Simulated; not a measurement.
Start of a relaxation of Hf2S:

```yaml
crystal:
  lattice:
    - [2.44976, -4.49171, 0.00000]
    - [2.44976, 4.49171, 0.00000]
    - [0.00000, 0.00000, 3.36194]
  atoms:
    - { symbol: Hf, position: [0.63166, 0.36834, 0.50000] }
    - { symbol: Hf, position: [0.36834, 0.63166, 0.50000] }
    - { symbol: S, position: [0.00000, 0.00000, 0.50000] }
```

Method: DFT PBE, scalar-relativistic, plane waves, PAW. Cutoff 420 eV, Gaussian smearing, Γ-centred meshes. Cell and atoms relax first on a coarse mesh and then on a finer one. In between, the cell is made exact in the group found at 0.06 Å. In metals the finer mesh still leaves noise of several meV/atom or more. The steps can't lower the symmetry of their start. No spin polarisation.

A guess keeps its type if space group and coordination stay and the shape of the cell changes little (axis ratios within about 15 %, angles within 6°); the volume may change.

Question: Will the relaxed cell still be of the starting type?

Answer: It doesn't keep its type. The symmetry stays Cmmm (No. 65). The volume per atom shrinks by 10.3 %, from 24.7 to 22.1 Å³. The shortest distance goes from 2.37 Å (Hf–Hf) to 2.48 Å (Hf–S). Counting neighbours within 15 % of an atom's shortest distance, the start has Hf 1, S 4 and the end Hf 2, S 4. In detail, at the end Hf is surrounded by 2 S at 2.48 Å, 4 Hf at 3.12–3.15 Å, 2 Hf at 3.40 Å and 1 Hf at 3.61 Å; around S lie 4 Hf at 2.48 Å.

```yaml
crystal:
  lattice:
    - [1.70041, -6.26084, 0.00000]
    - [1.70041, 6.26084, 0.00000]
    - [0.00000, 0.00000, 3.11837]
  atoms:
    - { symbol: Hf, position: [0.64431, 0.35569, 0.50000] }
    - { symbol: Hf, position: [0.35569, 0.64431, 0.50000] }
    - { symbol: S, position: [0.00000, 0.00000, 0.50000] }
```

Formation energies are uncorrected and refer to the elements' standard structures at the same level.

Question: At what energy does it end?

Answer: −0.26 eV/atom.

The last run used a 14×14×14 mesh for its 3-atom cell and Gaussian smearing of 0.10 eV. Spin–orbit coupling, which can matter for Hf, is left out. The reference form of S is held partly by dispersion forces, which this level lacks. Symmetry constrained the relaxation, so the result can be a saddle point. Another cell of Hf2S relaxed alike, in P6_3/mmc (a Materials Project cell), lies 0.77 eV/atom lower, so this cell isn't the stable form at this level.

Wall-clock times, where recorded: PBE single point (3 atoms), 4.5 s; PBE cell relaxation (4 runs, 3 to 6 atoms), 28 s to 7.1 min each. They ran on one thread of Intel Xeon Platinum 8259CL (Skylake/Cascade Lake). Launch command: `dft run input.yaml --threads 1 --pin off --max-ram 2560MiB --backend cpu --events-out ev --progress --plain --runs-dir out`. Each time covers all that its run computed. The hosts were shared with other jobs. The program was a development build.
